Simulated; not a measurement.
Starting structure of a cell relaxation (symmetry kept):

```cif
data_structure
_symmetry_space_group_name_H-M 'F-43m'
_symmetry_Int_Tables_number 216
_cell_length_a 4.2480
_cell_length_b 4.2480
_cell_length_c 4.2480
_cell_angle_alpha 90.000
_cell_angle_beta 90.000
_cell_angle_gamma 90.000
_cell_volume 76.66
loop_
_atom_site_label
_atom_site_type_symbol
_atom_site_symmetry_multiplicity
_atom_site_Wyckoff_symbol
_atom_site_fract_x
_atom_site_fract_y
_atom_site_fract_z
_atom_site_occupancy
Co1 Co 4 a 0.00000 0.00000 0.00000 1
N1 N 4 d 0.25000 0.25000 0.75000 1
```

Computed with DFT PBEsol, scalar-relativistic, plane waves, PAW.

Cutoff 420 eV; k points 18×18×18 on the computed 2-atom cell (Γ-centred); Gaussian smearing, width 0.10 eV; no spin polarisation.

**Question.** What does it relax to?

**Answer.** The volume goes down by 0.34 Å³/atom to 9.24 Å³/atom, and the energy falls by 10.1 meV/atom. Final structure:
```cif
data_structure
_symmetry_space_group_name_H-M 'P 1'
_symmetry_Int_Tables_number 1
_cell_length_a 2.9680
_cell_length_b 2.9680
_cell_length_c 2.9680
_cell_angle_alpha 60.000
_cell_angle_beta 60.000
_cell_angle_gamma 60.000
_cell_volume 18.49
loop_
_atom_site_label
_atom_site_type_symbol
_atom_site_fract_x
_atom_site_fract_y
_atom_site_fract_z
_atom_site_occupancy
Co1 Co 0.00000 0.00000 0.00000 1
N1 N 0.25000 0.25000 0.25000 1
```

Spin polarisation was left out, and a magnetic state may lie lower.

Cost: 1 run of about 0.77 core-minutes, on Arm Neoverse V1 (shared hosts).